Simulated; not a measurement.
**AlGaN2: rattled cells**

The task, for AlGaN2: compute energies and forces of randomly disturbed cells.

Method: DFT LDA, scalar-relativistic, plane waves, PAW.

### 1 The starting structure

It takes space group P3m1 (No. 156, trigonal). The conventional cell has a = 3.145 Å, b = 3.145 Å, c = 5.097 Å, α = 90.00°, β = 90.00°, γ = 120.00°. Al (site symmetry 3m) has 4 N at 1.89 to 1.90 Å in its first shell of neighbours. Ga (site symmetry 3m) has 4 N at 1.93 to 1.96 Å in its first shell of neighbours. N (site symmetry 3m) is surrounded by 3 Al at 1.90 Å and 1 Ga at 1.96 Å. N (site symmetry 3m) is surrounded by 1 Al at 1.89 Å and 3 Ga at 1.93 Å.

Coordinates:

```
CELL_PARAMETERS angstrom
3.14528 0.00000 0.00000
-1.57264 2.72389 0.00000
0.00000 0.00000 5.09689
ATOMIC_POSITIONS crystal
Al 0.00000 0.00000 0.99926
Ga 0.66667 0.33333 0.49717
N 0.66667 0.33333 0.11180
N 0.00000 0.00000 0.62816
```

It goes back to an entry of the Materials Project, which need not be the stable form.

No relaxation comes first: the listed cell is the starting point.

### 2 Zero of energy

Reference values: F = -4971.9035 eV; pressure -4.99 GPa; largest force 0.178 eV/Å; gap on the mesh 2.89 eV. It was computed beforehand with the settings of the runs below.

### 3 Setting up rattled cells

All atoms are moved at random with no net shift, in some cells together with a random strain.

### 4 At rms move = 0.263 Å

input.yaml

```yaml
crystal:
  lattice:
    - [3.1270036818, -0.0316085572, -0.0332922234]
    - [-1.5908756543, 2.7715885641, 0.0110245893]
    - [-0.0539496586, -0.0105188731, 5.1097421244]
  atoms:
    - { symbol: Al, position: [-0.0088358536, 0.0630666124, 1.0270628071] }
    - { symbol: Ga, position: [0.7004655876, 0.2631560211, 0.489882007] }
    - { symbol: "N", position: [0.5727616802, 0.3159346516, 0.1157498849] }
    - { symbol: "N", position: [0.0689419191, 0.0245093816, 0.603705311] }
basis:
  ecutwfc: 420
kpoints:
  mp_grid: { grid: [12, 12, 6] }
hamiltonian:
  xc: lda
scf:
  occupations: { method: gaussian, width: 0.05 }
output:
  forces: true
  stress: true
  eigenvalues: true
```

The run is started by

```console
> dft run input.yaml --threads 2 --pin off --max-ram 5120MiB --backend cpu --events-out ev --progress --plain --runs-dir out
```

The program printed, shortened:

```text
Warning: RAYON_NUM_THREADS=2 ignored (pool sized by the plan → 2); use --threads N
[...]
Pseudopotentials: kind: paw
Pseudopotential: Al, paw, valence charge 3, recommended cutoff 420 eV (normal), Al.paw
Pseudopotential: Ga, paw, valence charge 13, recommended cutoff 420 eV (normal), Ga.paw
Pseudopotential: N, paw, valence charge 5, recommended cutoff 420 eV (normal), N.paw
Functional definition: SPW92
[...]
Crystal: 4 atoms, lattice volume = 44.023 Å³
Basis set: ecut = 420 eV, 863 PW (Γ)
Bands: 17, of which v1, the nominal top of the filled ones, is band 13 counted from 1 (12 counted from 0)
Symmetry: 1 space group operations
Space group: P1 (ITA 1), of the structure as read, at distance tolerance 3.5e-5 Å
k-points: 436 of 864 (time reversal used)
[...]
SCF iter   1: F=—  HF=-4970.052515 eV  |F-HF|=—  |Δ(HF+E_count)|=         —  Δρ=1.12e-2  dr2=5.66e-2  ethr=1.77e-3  ⟨swp⟩=5.3  Hψ=37918  notcnv=0
[...]
SCF iter   7: F=-4970.035460 eV  HF=-4970.035460 eV  |F-HF|=8.22e-10  |Δ(HF+E_count)|=   4.80e-8  Δρ=2.38e-6  dr2=1.91e-9  ethr=3.85e-10  ⟨swp⟩=4.0  Hψ=23276  notcnv=0
[...]
SCF converged after 7 iterations
Free energy (F): -4970.035460 eV
[...]
E sigma→0 (E₀):  -4970.035460 eV
Fermi energy:    9.838698 eV
[...]
--- Forces (eV/Å), atoms counted from 1 ---
  atom   1  Al    -4.53883672    -3.73955424    -3.38675542
  atom   2  Ga    -1.87625114     2.64626792     0.07177850
  atom   3  N      6.20566147     3.40666351     1.03317094
  atom   4  N      0.20943051    -2.31338337     2.28183042
[...]
--- Stress (GPa, compression-positive) ---
       30.694441      13.697735      11.293248
       13.697733      -7.581596       0.805853
       11.293249       0.805854      -1.224902
  P = ⅓ Tr σ = 7.2960 GPa (72.960 kbar)
--- Band table (eV; the first three rows and the last of 436) ---
  k-point 0: bands = ["-7.6241", "-6.4512", "-5.2020", "-5.0408", "-4.8890", "-4.8637", "-3.7921", "1.6986", "6.0062", "7.0512", "7.5578", "8.5640", "8.8261", "10.8513", "13.2804", "16.8726", "17.8019"]
[...]
```

Wall time 12 s (2 threads of Oxide Virtual Turin-like (Zen 5), shared host); peak memory 0.64 GiB.

### 5 rms move = 0.079 Å

input.yaml

```yaml
crystal:
  lattice:
    - [3.1925159719, 0.0391887899, 0.1202160953]
    - [-1.5623194983, 2.9670245091, -0.0845342324]
    - [0.1948087762, -0.045705757, 5.0790564416]
  atoms:
    - { symbol: Al, position: [-0.0117805194, -0.0001832314, 1.0013768026] }
    - { symbol: Ga, position: [0.6562504512, 0.3059722932, 0.4828905215] }
    - { symbol: "N", position: [0.6635867022, 0.3450770638, 0.1266688269] }
    - { symbol: "N", position: [0.0252766993, 0.0158005411, 0.625463859] }
basis:
  ecutwfc: 420
kpoints:
  mp_grid: { grid: [12, 12, 6] }
hamiltonian:
  xc: lda
scf:
  occupations: { method: gaussian, width: 0.05 }
output:
  forces: true
  stress: true
  eigenvalues: true
```

The run is started by

```console
> dft run input.yaml --threads 2 --pin off --max-ram 5120MiB --backend cpu --events-out ev --progress --plain --runs-dir out
```

The program printed, shortened:

```text
Warning: RAYON_NUM_THREADS=2 ignored (pool sized by the plan → 2); use --threads N
[...]
Pseudopotentials: kind: paw
Pseudopotential: Al, paw, valence charge 3, recommended cutoff 420 eV (normal), Al.paw
Pseudopotential: Ga, paw, valence charge 13, recommended cutoff 420 eV (normal), Ga.paw
Pseudopotential: N, paw, valence charge 5, recommended cutoff 420 eV (normal), N.paw
Functional definition: SPW92
[...]
Crystal: 4 atoms, lattice volume = 48.347 Å³
Basis set: ecut = 420 eV, 955 PW (Γ)
Bands: 17, of which v1, the nominal top of the filled ones, is band 13 counted from 1 (12 counted from 0)
Symmetry: 1 space group operations
Space group: P1 (ITA 1), of the structure as read, at distance tolerance 3.6e-5 Å
k-points: 436 of 864 (time reversal used)
[...]
SCF iter   1: F=—  HF=-4970.965705 eV  |F-HF|=—  |Δ(HF+E_count)|=         —  Δρ=1.14e-2  dr2=6.76e-2  ethr=1.77e-3  ⟨swp⟩=5.2  Hψ=36933  notcnv=0
[...]
SCF iter   7: F=-4970.946408 eV  HF=-4970.946408 eV  |F-HF|=1.23e-9  |Δ(HF+E_count)|=   3.17e-8  Δρ=2.68e-6  dr2=2.09e-9  ethr=3.85e-10  ⟨swp⟩=4.0  Hψ=24925  notcnv=0
[...]
SCF converged after 7 iterations
Free energy (F): -4970.946408 eV
[...]
E sigma→0 (E₀):  -4970.946408 eV
Fermi energy:    8.210608 eV
[...]
--- Forces (eV/Å), atoms counted from 1 ---
  atom   1  Al     0.43334347     0.10114940    -0.24497171
  atom   2  Ga     0.68498957     0.68383916     2.48983298
  atom   3  N     -0.25945678     0.03363485    -2.32830890
  atom   4  N     -0.85888504    -0.81862257     0.08346928
[...]
--- Stress (GPa, compression-positive) ---
      -14.384094      -0.621484      -8.001352
       -0.621484     -31.604881       0.674797
       -8.001352       0.674797      -0.303826
  P = ⅓ Tr σ = -15.4309 GPa (-154.309 kbar)
--- Band table (eV; the first three rows and the last of 436) ---
  k-point 0: bands = ["-8.0933", "-7.1243", "-6.2032", "-6.1832", "-6.0795", "-6.0493", "-4.7264", "0.8004", "5.4836", "5.7831", "6.7447", "6.9478", "7.3264", "9.0949", "11.0081", "15.5690", "15.9991"]
[...]
```

Run time: 13 s. Hardware: 2 threads of Oxide Virtual Turin-like (Zen 5), shared host; peak memory 0.67 GiB.

### 6 Point rms move = 0.206 Å

input.yaml

```yaml
crystal:
  lattice:
    - [3.1452826441, 0.0, 0.0]
    - [-1.572641322, 2.7238946719, 0.0]
    - [0.0, 0.0, 5.09689373]
  atoms:
    - { symbol: Al, position: [-0.063644162, -0.0719491146, 1.0256383078] }
    - { symbol: Ga, position: [0.6853874165, 0.3868250131, 0.4563012014] }
    - { symbol: "N", position: [0.6744745715, 0.3633777501, 0.1342798133] }
    - { symbol: "N", position: [0.0371155074, -0.011586982, 0.6201806875] }
basis:
  ecutwfc: 420
kpoints:
  mp_grid: { grid: [12, 12, 6] }
hamiltonian:
  xc: lda
scf:
  occupations: { method: gaussian, width: 0.05 }
output:
  forces: true
  stress: true
  eigenvalues: true
```

The run is started by

```console
> dft run input.yaml --threads 2 --pin off --max-ram 5120MiB --backend cpu --events-out ev --progress --plain --runs-dir out
```

The program printed, shortened:

```text
[...]
SCF converged after 6 iterations
Free energy (F): -4969.477754 eV
[...]
E sigma→0 (E₀):  -4969.477754 eV
Fermi energy:    10.276097 eV
[...]
--- Forces (eV/Å), atoms counted from 1 ---
  atom   1  Al     0.39021833     6.62241509    -4.94223476
  atom   2  Ga     0.45251266    -1.61183302     9.81166299
  atom   3  N      0.01815394    -6.32631813    -5.75367196
  atom   4  N     -0.86089141     1.31572907     0.88414497
[...]
--- Stress (GPa, compression-positive) ---
      -11.167869       0.249419       0.757880
        0.249419      22.687565      -5.688622
        0.757880      -5.688622      31.893832
  P = ⅓ Tr σ = 14.4712 GPa (144.712 kbar)
--- Band table (eV; the first three rows and the last of 436) ---
  k-point 0: bands = ["-8.4913", "-5.8934", "-4.8127", "-4.7379", "-4.6844", "-4.6520", "-3.4994", "1.2194", "5.4230", "6.4413", "8.1927", "8.8510", "9.5523", "10.9998", "13.5317", "17.3543", "17.8977"]
[...]
```

Run time: 8 s. Hardware: 2 threads of Oxide Virtual Turin-like (Zen 5), shared host; peak memory 0.65 GiB.

### 7 rms move = 0.088 Å

input.yaml

```yaml
crystal:
  lattice:
    - [3.0944160424, 0.0379092652, -0.0220988623]
    - [-1.5143776344, 2.8835680994, 0.1178993503]
    - [-0.0358109478, 0.1999352944, 4.7188362044]
  atoms:
    - { symbol: Al, position: [0.0285644087, -0.0181104955, 0.9929849508] }
    - { symbol: Ga, position: [0.6602301573, 0.3378782838, 0.5054779605] }
    - { symbol: "N", position: [0.6536926937, 0.3556201897, 0.1143784031] }
    - { symbol: "N", position: [-0.0091539264, -0.0087213113, 0.6235586955] }
basis:
  ecutwfc: 420
kpoints:
  mp_grid: { grid: [12, 12, 6] }
hamiltonian:
  xc: lda
scf:
  occupations: { method: gaussian, width: 0.05 }
output:
  forces: true
  stress: true
  eigenvalues: true
```

The run is started by

```console
> dft run input.yaml --threads 2 --pin off --max-ram 5120MiB --backend cpu --events-out ev --progress --plain --runs-dir out
```

The program printed, shortened:

```text
Warning: RAYON_NUM_THREADS=2 ignored (pool sized by the plan → 2); use --threads N
[...]
Pseudopotentials: kind: paw
Pseudopotential: Al, paw, valence charge 3, recommended cutoff 420 eV (normal), Al.paw
Pseudopotential: Ga, paw, valence charge 13, recommended cutoff 420 eV (normal), Ga.paw
Pseudopotential: N, paw, valence charge 5, recommended cutoff 420 eV (normal), N.paw
Functional definition: SPW92
[...]
Crystal: 4 atoms, lattice volume = 42.308 Å³
Basis set: ecut = 420 eV, 823 PW (Γ)
Bands: 17, of which v1, the nominal top of the filled ones, is band 13 counted from 1 (12 counted from 0)
Symmetry: 1 space group operations
Space group: P1 (ITA 1), of the structure as read, at distance tolerance 3.5e-5 Å
k-points: 436 of 864 (time reversal used)
[...]
SCF iter   1: F=—  HF=-4971.134621 eV  |F-HF|=—  |Δ(HF+E_count)|=         —  Δρ=1.11e-2  dr2=5.14e-2  ethr=1.77e-3  ⟨swp⟩=5.2  Hψ=37393  notcnv=0
[...]
SCF iter   6: F=-4971.118327 eV  HF=-4971.118327 eV  |F-HF|=1.25e-8  |Δ(HF+E_count)|=   4.44e-8  Δρ=6.70e-6  dr2=1.30e-8  ethr=3.85e-10  ⟨swp⟩=5.1  Hψ=35086  notcnv=0
[...]
SCF converged after 6 iterations
Free energy (F): -4971.118327 eV
[...]
E sigma→0 (E₀):  -4971.118327 eV
Fermi energy:    10.100789 eV
[...]
--- Forces (eV/Å), atoms counted from 1 ---
  atom   1  Al    -1.22933591     0.58758609     2.55843936
  atom   2  Ga    -0.12499355     0.53305220     0.33216644
  atom   3  N      1.08475887    -0.61178471    -1.36308578
  atom   4  N      0.26956188    -0.50886773    -1.52753109
[...]
--- Stress (GPa, compression-positive) ---
        0.949567       0.408755       2.347054
        0.408756     -18.171474     -11.398565
        2.347052     -11.398565      32.816388
  P = ⅓ Tr σ = 5.1982 GPa (51.982 kbar)
--- Band table (eV; the first three rows and the last of 436) ---
  k-point 0: bands = ["-7.1986", "-5.8374", "-4.7614", "-4.7477", "-4.5052", "-4.4796", "-3.0199", "2.1354", "6.6544", "7.6931", "8.1171", "8.7576", "8.8193", "11.3823", "13.2965", "17.6415", "18.8834"]
[...]
```

It took 9.5 s on 2 threads of Oxide Virtual Turin-like (Zen 5), shared host; peak memory 0.64 GiB.

### 8 At rms move = 0.188 Å

input.yaml

```yaml
crystal:
  lattice:
    - [3.162948693, -0.112260019, -0.1642377027]
    - [-1.6786943747, 2.7093685593, 0.106859357]
    - [-0.2661452759, 0.0462939076, 5.1039232982]
  atoms:
    - { symbol: Al, position: [0.0010928149, 0.0575396458, 0.9925407052] }
    - { symbol: Ga, position: [0.697314041, 0.2848083084, 0.5124772694] }
    - { symbol: "N", position: [0.6839773977, 0.3672275062, 0.1289650979] }
    - { symbol: "N", position: [-0.0490509203, -0.0429087936, 0.6024169375] }
basis:
  ecutwfc: 420
kpoints:
  mp_grid: { grid: [12, 12, 6] }
hamiltonian:
  xc: lda
scf:
  occupations: { method: gaussian, width: 0.05 }
output:
  forces: true
  stress: true
  eigenvalues: true
```

The run is started by

```console
> dft run input.yaml --threads 2 --pin off --max-ram 5120MiB --backend cpu --events-out ev --progress --plain --runs-dir out
```

The program printed, shortened:

```text
[...]
SCF converged after 6 iterations
Free energy (F): -4970.491034 eV
[...]
E sigma→0 (E₀):  -4970.491034 eV
Fermi energy:    10.110103 eV
[...]
--- Forces (eV/Å), atoms counted from 1 ---
  atom   1  Al     0.55487856    -1.12782044     1.15733793
  atom   2  Ga    -5.81638419     3.05255627    -2.82994623
  atom   3  N      0.05158326     0.19606625    -1.81116394
  atom   4  N      5.20995221    -2.12082218     3.48366523
[...]
--- Stress (GPa, compression-positive) ---
       10.730295      -6.578708      17.421717
       -6.578706      12.071095      -7.643651
       17.421719      -7.643654      -4.814738
  P = ⅓ Tr σ = 5.9956 GPa (59.956 kbar)
--- Band table (eV; the first three rows and the last of 436) ---
  k-point 0: bands = ["-7.7728", "-5.9355", "-5.1414", "-4.9585", "-4.7273", "-4.7027", "-3.3919", "1.8857", "6.7384", "8.0032", "8.4297", "8.7378", "9.0365", "11.1837", "14.1635", "17.6713", "19.0187"]
[...]
```

Wall time 9.6 s (2 threads of Oxide Virtual Turin-like (Zen 5), shared host); peak memory 0.63 GiB.

### 9 All points together

The scan, with free energies counted from the undisturbed cell:

| rms move (Å) | ΔE (meV/atom) | largest force (eV/Å) | shortest distance (Å) | pressure (GPa) | gap on the mesh (eV) |
| --- | --- | --- | --- | --- | --- |
| 0.000 | 0.0 | 0.18 | 1.89 | -5.0 | 2.89 |
| 0.079 | 239.3 | 2.67 | 1.82 | -15.4 | 1.77 |
| 0.088 | 196.3 | 2.90 | 1.75 | 5.2 | 2.56 |
| 0.188 | 353.1 | 7.15 | 1.66 | 6.0 | 2.15 |
| 0.206 | 606.4 | 9.95 | 1.64 | 14.5 | 1.45 |
| 0.263 | 467.0 | 7.15 | 1.63 | 7.3 | 2.03 |

### 10 Outcome

```
      quantity                                     value
costliest cell  606.4 meV/atom at an rms move of 0.206 Å
```

**Reading.** The cost runs from 196.3 to 606.4 meV/atom. Energy over the square of the rms move lies between 6.7 and 38.2 eV/Å² per atom; a harmonic solid under isotropic random moves would keep it roughly constant, while strain and close contacts change it. The gap on the mesh stays between 1.45 and 2.89 eV.
